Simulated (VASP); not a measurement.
BaSn5:

```
Ba Sn
1.0
     5.38735    0.00000    0.00000
    -2.69367    4.66558    0.00000
     0.00000    0.00000    7.31306
Ba Sn
1 5
Direct
  0.00000 0.00000 0.50000
  0.66667 0.33333 0.79599
  0.00000 0.00000 0.00000
  0.66667 0.33333 0.20401
  0.33333 0.66667 0.20401
  0.33333 0.66667 0.79599
```

The cell is a database's computed one.

| Item | Value |
| --- | --- |
| Program | VASP 6.6.1 |
| Task | relaxation of cell and atoms |
| Functional | RPBE |
| Potentials or basis | VASP PAW PBE potentials, release 64 (Ba_sv, Sn_d) |
| Cutoff | 600 eV |
| k mesh | 9 × 9 × 5 |
| Occupations | gaussian, width 0.03 eV |
| Spin | no spin polarisation |

At the start: pressure 2.1 GPa; volume 30.64 Å³/atom.

Task: How do energy, volume and symmetry change on relaxing?

Result: Over 8 steps the energy falls by 10.8 meV/atom and the volume is 32.20 Å³/atom (+5.1 %); space group P6/mmm (No. 191, to 0.05 Å).

Step by step:
```
step  energy change (eV)  largest force (eV/Å)  pressure (GPa)  volume (Å³)
   1              0.0000                0.0848            2.11       183.81
   2             -0.0624                0.0692           -0.32       194.73
   3             -0.0639                0.0488           -0.02       193.18
   4             -0.0639                0.0525           -0.06       193.37
   5             -0.0646                0.0202           -0.04       193.32
   6             -0.0646                0.0146           -0.03       193.31
   7             -0.0646                0.0135           -0.02       193.31
   8             -0.0647                0.0098            0.00       193.19
```

Final structure:
```xyz
6
Lattice="5.5004 0.0000 0.0000 -2.7502 4.7635 0.0000 0.0000 0.0000 7.3734" Properties=species:S:1:pos:R:3 pbc="T T T"
Ba    5.5004    0.0000    3.6867
Sn    2.7502    1.5878    5.8691
Sn    2.7502    4.7635    0.0000
Sn    2.7502    1.5878    1.5042
Sn    0.0000    3.1757    1.5042
Sn    0.0000    3.1757    5.8691
```

Caveat: the PAW data sets were made with another functional, which shifts forces and pressure a little.

Run time: the RPBE cell relaxation behind this (6 atoms in its input) took 7.9 min of wall time on 2 MPI ranks of Intel Xeon 6975P-C (Granite Rapids). Launch command: `mpirun -np 2 vasp_std > vasp.out`. The host was shared, so the time is rough.
